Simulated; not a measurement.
Input and command of a plane-wave DFT calculation:

```yaml
crystal:
  lattice:
    - [3.0647459417, 0.0, 0.0]
    - [-1.5323729709, 2.6541478417, 0.0]
    - [0.0, 0.0, 3.4950068826]
  atoms:
    - { symbol: Mg, position: [0.0, 0.0, 0.0] }
    - { symbol: B, position: [0.3333333333, 0.6666666667, 0.5] }
    - { symbol: B, position: [0.6666666667, 0.3333333333, 0.5] }
basis:
  ecutwfc: 420
kpoints:
  mp_grid: { grid: [18, 18, 12] }
  band_path:
    path:
      - [[0.0, 0.0, 0.0], [0.5, 0.0, 0.0], [0.33333333, 0.33333333, 0.0], [0.0, 0.0, 0.0], [0.0, 0.0, 0.5], [0.5, 0.0, 0.5], [0.33333333, 0.33333333, 0.5], [0.0, 0.0, 0.5]]
      - [[0.5, 0.0, 0.5], [0.5, 0.0, 0.0]]
      - [[0.33333333, 0.33333333, 0.5], [0.33333333, 0.33333333, 0.0]]
    npoints: 14
hamiltonian:
  xc: pbesol
scf:
  occupations: { method: gaussian, width: 0.1 }
  n_extra_bands: 7
output:
  forces: true
  stress: true
  eigenvalues: true
  populations: true
  dos: { projected: true, de: 0.02, nscf_kmesh: { grid: [27, 27, 18] } }
  bader: true
  write_density: true
  write_potential: true
  elf: true
  volumetric_format: npy
```

```bash
dft run input.yaml --threads 1 --pin off --max-ram 2560MiB --backend cpu --events-out ev --progress --plain --runs-dir out
```

Processor: Intel(R) Xeon(R) Processor @ 2.50GHz (Skylake/Cascade Lake), 1 thread, on a host shared with other jobs.

Question: How long does it run, and how much memory does it take?

Answer: About 87 s on 1 thread of Intel(R) Xeon(R) Processor @ 2.50GHz (Skylake/Cascade Lake), on a shared host, peak memory 0.46 GiB. It solves 15 bands at 259 k points (the mesh reduced by the symmetry that the task leaves, which can be less than the crystal's) with about 563 plane waves, in 6 SCF iterations.
